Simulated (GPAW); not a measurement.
# TePd (P6_3/mmc) in GPAW: further runs

Aim: see how the results for TePd move with the level of theory and the settings. Levels: revPBE, PBE, vdW-DF2. Tasks: band structure, equation of state.

All numbers are computed with GPAW 26.7.0; they aren't measurements. Logs are shortened: lines on timing, memory, paths and dates and some standing lists are left out, and cuts for length are marked. The log counts tension as positive stress, the text compression.

### 1 The crystal as given

Symmetry: P6_3/mmc, No. 194, hexagonal system. The conventional cell has a = 4.152 Å, b = 4.152 Å, c = 5.672 Å, α = 90.00°, β = 90.00°, γ = 120.00°. Te (site symmetry -6m2) has 6 Pd at 2.79 Å as nearest neighbours. Pd (site symmetry -3m) has 6 Te at 2.79 Å and 2 Pd at 2.84 Å as nearest neighbours.

### 2 Band structure, revPBE, spin-orbit coupling, no magnetisation

File run.py:

```python
import numpy as np
from ase.dft.bandgap import bandgap
from ase.io import write
from ase.spacegroup import crystal
from ase.units import GPa
from gpaw import GPAW, PW
from gpaw.spinorbit import soc_eigenstates

# Te 2c
# Pd 2a
atoms = crystal(['Te', 'Pd'],
                basis=[[0.6666666667, 0.3333333333, 0.75],
                       [0.0, 0.0, 0.5]],
                spacegroup=194, setting=1,  # P6_3/mmc
                cellpar=[4.1521, 4.1521, 5.6719, 90.0, 90.0, 120.0],
                primitive_cell=True)

calc = GPAW(mode=PW(600),
            xc='revPBE',
            kpts={'size': (5, 5, 4), 'gamma': True},
            occupations={'name': 'fermi-dirac', 'width': 0.05},
            nbands=39,
            convergence={'density': 1e-05, 'energy': 1e-05},
            maxiter=150,
            txt='gpaw.txt')
atoms.calc = calc
energy = atoms.get_potential_energy()
forces = atoms.get_forces()
stress = atoms.get_stress()
calc.write('gs.gpw')
write('result.traj', atoms)
print(f'Energy: {energy:.6f} eV')
print('Forces (eV/A):')
print(forces.round(4))
print('Stress (GPa):', (stress / GPa).round(3))
print('Fermi level:', round(calc.get_fermi_level(), 4), 'eV')
print(f'Gap: {bandgap(calc)[0]:.4f} eV, direct: {bandgap(calc, direct=True)[0]:.4f} eV')

path = atoms.cell.bandpath('GMKGALHA,LM,KH', npoints=80, eps=1e-4)
bs_calc = calc.fixed_density(kpts=path, symmetry='off', nbands=58,
                             convergence={'bands': 'CBM+6.0', 'eigenstates': 1e-6}, txt='bands.txt')
bs = bs_calc.band_structure()
bs.write('bs.json')
print(f'Gap on the path: {bandgap(bs_calc)[0]:.4f} eV')

soc = soc_eigenstates(bs_calc, theta=90, phi=45)
np.savetxt('soc_bands.dat', soc.eigenvalues(), fmt='%.4f')
mesh = soc_eigenstates('gs.gpw', theta=90, phi=45)
np.savetxt('soc_mesh.dat', mesh.eigenvalues(), fmt='%.4f')
print('Fermi level with spin-orbit coupling:', round(mesh.fermi_level, 4), 'eV')
```

Potentials or basis: the program's PAW data sets (release 1.2.1) made for this functional, pw.

On the command line:

```bash
OMP_NUM_THREADS=1 python run.py
```

gpaw.txt:

```text
__  _  _
 | _ |_)|_||  |
 |__||  | ||/\| - 26.7.0

Input parameters:
  mode=PW(ecut=600.0),
  convergence={'density': 1e-05, 'energy': 1e-05},
  kpts=MonkhorstPack(size=(5, 5, 4), gamma=True),
  maxiter=150,
  nbands=39,
  occupations=Occupations(name='fermi-dirac', width=0.05),
  xc=XC(name='revPBE')

Diagonalizing LCAO Hamiltonian
Converting LCAO to pw mode

             Te

       PdTe

       Pd

Atoms  # Å, Bohr magnetons
|   | symbol |         x |        y |        z |    initial magnetic moments |
|---|--------|-----------|----------|----------|-----------------------------|
| 0 |     Te |  2.076050 | 1.198608 | 4.253925 | ( 0.0000,  0.0000,  0.0000) |
| 1 |     Te | -0.000000 | 2.397216 | 1.417975 | ( 0.0000,  0.0000,  0.0000) |
| 2 |     Pd |  0.000000 | 0.000000 | 2.835950 | ( 0.0000,  0.0000,  0.0000) |
| 3 |     Pd |  0.000000 | 0.000000 | 0.000000 | ( 0.0000,  0.0000,  0.0000) |

Unit cell  # Å
| periodic |         x |        y |        z |  lengths |     angles |
|----------|-----------|----------|----------|----------|------------|
|      yes |  4.152100 | 0.000000 | 0.000000 | 4.152100 |  90.000000 |
|      yes | -2.076050 | 3.595824 | 0.000000 | 4.152100 |  90.000000 |
|      yes |  0.000000 | 0.000000 | 5.671900 | 5.671900 | 120.000000 |

Number of symmetries: 12
Symmetry operations  # r_c * U_cc + t_c -> r_c
|    | kind |            matrix            |
|----|------|------------------------------|
|  0 |  σ   |  1, 1, 0,  0,-1, 0,  0, 0, 1 |
|  1 |  S6  |  1, 1, 0, -1, 0, 0,  0, 0,-1 |
|  2 |  E   |  1, 0, 0,  0, 1, 0,  0, 0, 1 |
|  3 |  C2  |  1, 0, 0, -1,-1, 0,  0, 0,-1 |
|  4 |  C2  |  0, 1, 0,  1, 0, 0,  0, 0,-1 |
|  5 |  C3  |  0, 1, 0, -1,-1, 0,  0, 0, 1 |
|  6 |  S6  |  0,-1, 0,  1, 1, 0,  0, 0,-1 |
|  7 |  σ   |  0,-1, 0, -1, 0, 0,  0, 0, 1 |
|  8 |  σ   | -1, 0, 0,  1, 1, 0,  0, 0, 1 |
|  9 |  i   | -1, 0, 0,  0,-1, 0,  0, 0,-1 |
| 10 |  C3  | -1,-1, 0,  1, 0, 0,  0, 0, 1 |
| 11 |  C2  | -1,-1, 0,  0, 1, 0,  0, 0,-1 |

BZ-sampling:
  Number of BZ points: 100
  Number of IBZ points: 17

  Monkhorst-Pack size: [5, 5, 4]
  Monkhorst-Pack shift: [0.0, 0.0, 0.125]

K-points  # in reciprocal-cell coordinates
|     |                                coordinates |     weight |
|-----|--------------------------------------------|------------|
|   0 | (  0.00000000,   0.00000000,   0.00000000) | 0.01000000 |
|   1 | (  0.00000000,   0.00000000,   0.25000000) | 0.02000000 |
|   2 | (  0.00000000,   0.00000000,   0.50000000) | 0.01000000 |
|   3 | (  0.20000000,   0.00000000,  -0.25000000) | 0.06000000 |
|   4 | (  0.20000000,   0.00000000,   0.00000000) | 0.06000000 |
|   5 | (  0.20000000,   0.00000000,   0.25000000) | 0.06000000 |
|   6 | (  0.20000000,   0.00000000,   0.50000000) | 0.06000000 |
|   7 | (  0.40000000,  -0.20000000,   0.00000000) | 0.06000000 |
|   8 | (  0.40000000,  -0.20000000,   0.25000000) | 0.12000000 |
|   9 | (  0.40000000,  -0.20000000,   0.50000000) | 0.06000000 |
| ... |                                            |            |
|  16 | (  0.40000000,   0.40000000,   0.50000000) | 0.06000000 |

Plane wave coefficients: 2878
Cutoff: 600.0 eV

Spin-components: 1 (collinear spins)
Bands:           39
Projectors:      22
Spin-degeneracy: 2
Datatype:        complex128

Density:
  Valence electrons: 44.0
  Components: 1
  Grid points: [24 24 35]
  Charge: 0.0  # |e|

Potential:
  Grid points: [24 24 35]

species:
  Te:
    name:    Tellurium
    Z:       52.0
    valence: 6
    core:    46
    charge:  0.0  # [|e|]
    compensation charges:
      type: gauss
      rc: 0.36  # [Å]
      lmax: 2
    cutoffs:
      filter: 2.09  # [Å]
      core: 3.17  # [Å]
    projectors
    | kind |    occ | energy [eV] | rcut [Å] |
    |------|--------|-------------|----------|
    |   5s |  2.000 |     -15.027 |    1.180 |
    |   5p |  4.000 |      -5.913 |    1.196 |
    |    s |        |      12.185 |    1.180 |
    |    p |        |      21.299 |    1.196 |
    |    d |        |       0.000 |    1.238 |

    Using partial waves for Te as LCAO basis

  Pd:
    name:    Palladium
    Z:       46.0
    valence: 16
    core:    30
    charge:  0.0  # [|e|]
    compensation charges:
      type: gauss
      rc: 0.38  # [Å]
      lmax: 2
    cutoffs:
      filter: 2.38  # [Å]
      core: 2.28  # [Å]
    projectors
    | kind |    occ | energy [eV] | rcut [Å] |
    |------|--------|-------------|----------|
    |   5s |  0.000 |      -3.197 |    1.228 |
    |   4p |  6.000 |     -51.116 |    1.360 |
    |   5p |  0.000 |      -0.334 |    1.360 |
    |   4d | 10.000 |      -3.956 |    1.228 |
    |    s |        |      24.014 |    1.228 |
    |    d |        |      23.256 |    1.228 |

    Using partial waves for Pd as LCAO basis

Reference energy: -644061.601154  # eV

eigensolver:
  PPCG
  Converge bands: occupied
  niter=2

density mixing:
  MSR1-Mixer
  Pratt-step length: 0.05
  Maximum mixing coefficient: 0.75
  Old densities: 10
  SVD Regularization: 0.005
  Good broyden scale: 1.0
  Trust region scale: 1.0
  Backstep threshold: 4.0
  History deletion threshold: 6.0
  Fourier metric: weight=20.0, sigma=0.015

occupation numbers:
  Fermi-Dirac:
    width: 0.0500  # eV

poisson solver:
  ecut: 4800.0  # eV

xc functional:
  name: revPBE with 2 nearest neighbor stencil

convergence criteria:
- Maximum integral of absolute [dens]ity change: 1e-05 electrons / valence electron
- Maximum [total energy] change in last 3 cyles: 1e-05 eV / valence electron
- Maximum integral of absolute [eigenst]ate change: 4e-08 eV^2 / valence electron
maximum number of iterations: 150

SCF iterations
|iter     | |      energy | eigst |  dens |
|---------|-|-------------|-------|-------|
|iter:   1| |  -16.766176 | +0.68 |       |
|iter:   2| |  -15.773301 | -1.10 | -0.97 |
|iter:   3| |  -14.104126 | -0.70 | -1.04 |
|iter:   4| |  -13.801255 | -1.83 | -1.56 |
|iter:   5| |  -13.807483 | -2.85 | -1.91 |
|iter:   6| |  -13.787709 | -3.00 | -2.00 |
|iter:   7| |  -13.787084 | -4.29 | -2.76 |
|iter:   8| |  -13.787138 | -5.08 | -3.22 |
|iter:   9| |  -13.787141c| -6.52 | -3.90 |
|iter:  10| |  -13.787140c| -7.48c| -4.31 |
|iter:  11| |  -13.787140c| -8.14c| -5.17c|

Converged in 11 steps
Energy contributions relative to reference atoms: (reference = -644061.601154)

Energy contributions:
  Kinetic:          13.731900
  Coulomb:         -20.281463
  Zero:             -0.105652
  External:          0.000000
  Xc:               -7.124025
  Entropy:          -0.015799
  Spinorbit:         0.000000
  ----------------------------
  Free energy:     -13.795039
  Extrapolated:    -13.787140

dipole moment: (-12.225045, -21.174400, -16.699880)  # |e|*Ang

Fermi level: 9.040
Eigenvalues  # (at kpt = [0.000, 0.000, 0.000])
| band index |      eig [eV] | occ [0-2] |
|------------|---------------|-----------|
|          0 |       -41.501 |     2.000 |
|        ... |               |           |
|         13 |         5.331 |     2.000 |
|         14 |         5.787 |     2.000 |
|         15 |         5.787 |     2.000 |
|         16 |         6.833 |     2.000 |
|         17 |         6.833 |     2.000 |
|         18 |         7.915 |     2.000 |
[... 8 lines left out ...]
|         27 |        14.267 |     0.000 |
|         28 |        17.251 |     0.000 |
|        ... |               |           |
|         38 |        21.000 |     0.000 |

No gap
No difference between direct/indirect transitions

Forces  # eV/Ang
|        x |        y |        z |
|----------|----------|----------|
| -0.00000 | -0.00000 | -0.00027 |  # Te   0
|  0.00000 | -0.00000 |  0.00027 |  # Te   1
| -0.00000 |  0.00000 |  0.00000 |  # Pd   2
|  0.00000 |  0.00000 |  0.00000 |  # Pd   3

Stress tensor  # eV/Ang^3
|         x |         y |         z |
|-----------|-----------|-----------|
| -0.035676 |  0.000000 |  0.000000 |
|  0.000000 | -0.035676 |  0.000000 |
|  0.000000 |  0.000000 | -0.034916 |

# Writing to gs.gpw (mode='')
```

It took 2.9 min on 1 thread of Intel Xeon Platinum 8488C (Sapphire Rapids), shared host; peak memory 0.55 GiB.

Results:

| Quantity | Value |
| --- | --- |
| Free energy | -13.7950 eV |
| Pressure | 5.7 GPa |
| Band gap along the path | none (metal or under the smearing width) |

Stress tensor (GPa, compression positive):
```
5.72 0.00 0.00
0.00 5.72 0.00
0.00 0.00 5.59
```

Levels at the corners of the path, in eV from the Fermi level:
```
point  band 42  band 43  band 44  band 45  band 46  band 47
    Γ    -0.32     0.57     0.57     1.59     1.59     1.88
    M    -2.16    -1.54    -1.54     0.80     0.80     2.17
    K    -1.25    -1.11    -1.11    -0.51    -0.51    -0.45
    Γ    -0.32     0.57     0.57     1.59     1.59     1.88
    A     0.59     0.59     0.59     1.04     1.04     1.04
    L    -0.49    -0.49    -0.49     0.44     0.44     0.44
    H    -2.07    -1.91    -1.91     1.91     1.91     2.13
    A     0.59     0.59     0.59     1.04     1.04     1.04
    L    -0.49    -0.49    -0.49     0.44     0.44     0.44
    M    -2.16    -1.54    -1.54     0.80     0.80     2.17
    K    -1.25    -1.11    -1.11    -0.51    -0.51    -0.45
    H    -2.07    -1.91    -1.91     1.91     1.91     2.13
```

Caveat: spin-orbit coupling was added after a scalar SCF, so levels and gaps hold it while energy, forces, pressure and moments don't; this program's spin-orbit splittings come out too wide for heavy elements.

### 3 Equation of state, PBE

File run.py:

```python
from ase.eos import EquationOfState
from ase.io import Trajectory, read
from ase.units import GPa
from gpaw import GPAW, PW, setup_paths

setup_paths.insert(0, '.')

atoms = read('TePd.cif')

traj = Trajectory('eos.traj', 'w')
volumes, energies = [], []
for x in [0.94, 0.96, 0.98, 1.0, 1.02, 1.04, 1.06]:
    a = atoms.copy()
    a.set_cell(atoms.cell * x**(1 / 3), scale_atoms=True)
    calc = GPAW(mode=PW(600),
                xc='PBE',
                kpts={'size': (5, 5, 4), 'gamma': True},
                occupations={'name': 'fermi-dirac', 'width': 0.05},
                setups={'Pd': 'jth', 'Te': 'jth'},
                nbands=-17,
                convergence={'density': 1e-05, 'energy': 1e-05},
                maxiter=150,
                txt=f'eos-{x:.2f}.txt')
    a.calc = calc
    energies.append(a.get_potential_energy(force_consistent=True))
    volumes.append(a.get_volume())
    p = -a.get_stress()[:3].mean() / GPa
    calc.write(f'eos-{x:.2f}.gpw')
    traj.write(a)
    print(f'{x:.2f} {volumes[-1]:10.4f} A^3 {energies[-1]:14.6f} eV {p:9.3f} GPa', flush=True)

v0, e0, B = EquationOfState(volumes, energies, eos='birchmurnaghan').fit()
print(f'V0 = {v0:.4f} A^3, E0 = {e0:.6f} eV, B0 = {B / GPa:.2f} GPa')
```

File TePd.cif:

```cif
data_TePd
_cell_length_a 4.15210000
_cell_length_b 4.15210000
_cell_length_c 5.67190000
_cell_angle_alpha 90.00000000
_cell_angle_beta 90.00000000
_cell_angle_gamma 120.00000000
_space_group_name_H-M_alt 'P6_3/mmc'
_space_group_name_Hall '-P 6c 2c'
_space_group_IT_number 194
loop_
_space_group_symop_operation_xyz
'x,y,z'
'-x,-y,-z'
'x-y,x,z+1/2'
'-x+y,-x,-z+1/2'
'-y,x-y,z'
'y,-x+y,-z'
'-x,-y,z+1/2'
'x,y,-z+1/2'
'-x+y,-x,z'
'x-y,x,-z'
'y,-x+y,z+1/2'
'-y,x-y,-z+1/2'
'-y,-x,-z+1/2'
'y,x,z+1/2'
'-x,-x+y,-z'
'x,x-y,z'
'-x+y,y,-z+1/2'
'x-y,-y,z+1/2'
'y,x,-z'
'-y,-x,z'
'x,x-y,-z+1/2'
'-x,-x+y,z+1/2'
'x-y,-y,-z'
'-x+y,y,z'
loop_
_atom_site_label
_atom_site_type_symbol
_atom_site_symmetry_multiplicity
_atom_site_Wyckoff_symbol
_atom_site_fract_x
_atom_site_fract_y
_atom_site_fract_z
_atom_site_occupancy
Te1 Te 2 c 0.6666666667 0.3333333333 0.7500000000 1
Pd1 Pd 2 a 0.0000000000 0.0000000000 0.5000000000 1
```

Potentials or basis: JTH PAW 2.0, PBE, pw.

On the command line:

```bash
OMP_NUM_THREADS=1 python run.py
```

Wall time 7.9 min (1 thread of Intel Xeon Platinum 8488C (Sapphire Rapids), shared host); peak memory 0.43 GiB.

It converged, with:

- Equilibrium volume: 22.19 Å³/atom
- Bulk modulus at fixed shape and positions: 99 GPa
- Pressure derivative of the bulk modulus: 5.1 (rough: it moves with the points fitted)

Energy against volume, from the lowest point:
```csv
volume (Å³/atom),energy (meV/atom)
19.900,90.22
20.324,57.22
20.747,32.66
21.171,15.10
21.594,4.81
22.018,0.00
22.441,0.43
```

Caveat: the program truncates these outside data sets; the cell was scaled at fixed shape and fractional positions, which overstates the stiffness of a crystal with free parameters, most of all of layers and chains. The run has no spin-orbit coupling, so splittings on Te are missing.

### 4 Equation of state, vdW-DF2

File run.py:

```python
from ase.eos import EquationOfState
from ase.io import Trajectory, read
from ase.units import GPa
from gpaw import GPAW, PW

atoms = read('TePd.xyz')

traj = Trajectory('eos.traj', 'w')
volumes, energies = [], []
for x in [0.94, 0.96, 0.98, 1.0, 1.02, 1.04, 1.06]:
    a = atoms.copy()
    a.set_cell(atoms.cell * x**(1 / 3), scale_atoms=True)
    calc = GPAW(mode=PW(600),
                xc={'name': 'vdW-DF2', 'backend': 'libvdwxc'},
                kpts={'size': (5, 5, 4), 'gamma': True},
                occupations={'name': 'fermi-dirac', 'width': 0.05},
                nbands=39,
                convergence={'density': 1e-05, 'energy': 1e-05},
                maxiter=150,
                txt=f'eos-{x:.2f}.txt')
    a.calc = calc
    energies.append(a.get_potential_energy(force_consistent=True))
    volumes.append(a.get_volume())
    calc.write(f'eos-{x:.2f}.gpw')
    traj.write(a)
    print(f'{x:.2f} {volumes[-1]:10.4f} A^3 {energies[-1]:14.6f} eV', flush=True)

v0, e0, B = EquationOfState(volumes, energies, eos='birchmurnaghan').fit()
print(f'V0 = {v0:.4f} A^3, E0 = {e0:.6f} eV, B0 = {B / GPa:.2f} GPa')
```

File TePd.xyz:

```xyz
4
Lattice="4.1521000000 0.0000000000 0.0000000000 -2.0760500000 3.5958240791 0.0000000000 0.0000000000 0.0000000000 5.6719000000" Properties=species:S:1:pos:R:3 pbc="T T T"
Te     2.0760500002      1.1986080262      4.2539250000
Te    -0.0000000002      2.3972160529      1.4179750000
Pd     0.0000000000      0.0000000000      2.8359500000
Pd     0.0000000000      0.0000000000      0.0000000000
```

Potentials or basis: GPAW PAW data sets (gpaw-data 1.2.1), pw.

On the command line:

```bash
OMP_NUM_THREADS=1 python run.py
```

Wall time 4.5 min (1 thread of Intel Xeon Platinum 8488C (Sapphire Rapids), shared host); peak memory 0.43 GiB.

It converged, with:

```yaml
Equilibrium_volume: outside the volumes run
```

Energy against volume, from the lowest point:
| volume (Å³/atom) | energy (meV/atom) |
| --- | --- |
| 19.900 | 281.56 |
| 20.324 | 214.03 |
| 20.747 | 155.92 |
| 21.171 | 106.14 |
| 21.594 | 64.12 |
| 22.018 | 28.97 |
| 22.441 | 0.00 |

Caveat: the PAW data sets were made with another functional, which shifts forces and pressure a little.
